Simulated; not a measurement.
Wanted: the native input for a run.

- Task: relaxation of cell and atoms
- Functional: RPBE
- Potentials or basis: built-in PAW
- Cutoff: 420 eV (not typed: the program's choice for these potentials)
- k mesh: 4 × 4 × 5
- Occupations: fermi-dirac, width 0.05 eV
- Spin: no spin polarisation

The system is WO3.

```xyz
8
Lattice="5.3031 0.0000 0.0000 0.0000 5.3031 0.0000 0.0000 0.0000 3.9348" Properties=species:S:1:pos:R:3 pbc="T T T"
W     0.0000    2.6515    0.2613
W     2.6515    0.0000    3.6735
O     0.0000    2.6515    1.9910
O     2.6515    0.0000    1.9438
O     1.3258    1.3258    0.0000
O     3.9773    1.3258    0.0000
O     3.9773    3.9773    0.0000
O     1.3258    3.9773    0.0000
```

The input as run:

input.yaml

```yaml
crystal:
  lattice:
    - [5.3031, 0.0, 0.0]
    - [0.0, 5.3031, 0.0]
    - [0.0, 0.0, 3.9348]
  atoms:
    - { symbol: W, position: [0.0, 0.5, 0.0664] }
    - { symbol: W, position: [0.5, 0.0, 0.9336] }
    - { symbol: O, position: [0.0, 0.5, 0.506] }
    - { symbol: O, position: [0.5, 0.0, 0.494] }
    - { symbol: O, position: [0.25, 0.25, 0.0] }
    - { symbol: O, position: [0.75, 0.25, 0.0] }
    - { symbol: O, position: [0.75, 0.75, 0.0] }
    - { symbol: O, position: [0.25, 0.75, 0.0] }
hamiltonian:
  xc: rpbe
  pseudopotentials: { kind: paw }
kpoints:
  mp_grid: { grid: [4, 4, 5] }
scf:
  occupations: { method: fermi_dirac, width: 0.05 }
output:
  forces: true
  stress: true
  eigenvalues: true
relax:
  f_tol: 0.01
  max_steps: 40
  cell: { stress_tol: 0.05 }
```

Potentials or basis: built-in PAW.

The run is started by

```console
$ dft run input.yaml --threads 4 --pin off --max-ram 11264MiB --backend cpu --events-out ev --progress --plain --runs-dir out
```

Results of the run:

```
Relaxed volume                         : 14.91 Å³/atom
Relaxed cell                           : a = 5.349 Å, b = 5.349 Å, c = 4.170 Å, α = 90.00°, β = 90.00°, γ = 90.00°
Space group after relaxing (to 0.05 Å) : P4/nmm (No. 129)
Energy gained by relaxing              : 27.1 meV/atom
Ionic steps                            : 14
Pressure after relaxing                : 0.0 GPa
Band gap on the k mesh                 : 0.63 eV, direct
```

Caveat: odd divisions of the mesh miss points on the zone boundary, where band edges often lie, so the gap on the mesh can be too wide; the plane-wave basis is chosen anew once the cell has moved, so the energies of steps on either side of that aren't comparable; the pressure holds a Pulay correction of +0.5 GPa for the finite cutoff; spin-orbit coupling is left out, which moves the levels of the heavy elements; the PAW data sets come from PBE, with cores solved anew for the run's functional, which leaves a small shift of forces and pressure.

Wall time 22 s on 4 threads of Arm Neoverse V1, with other jobs on the host, peak memory 0.47 GiB.
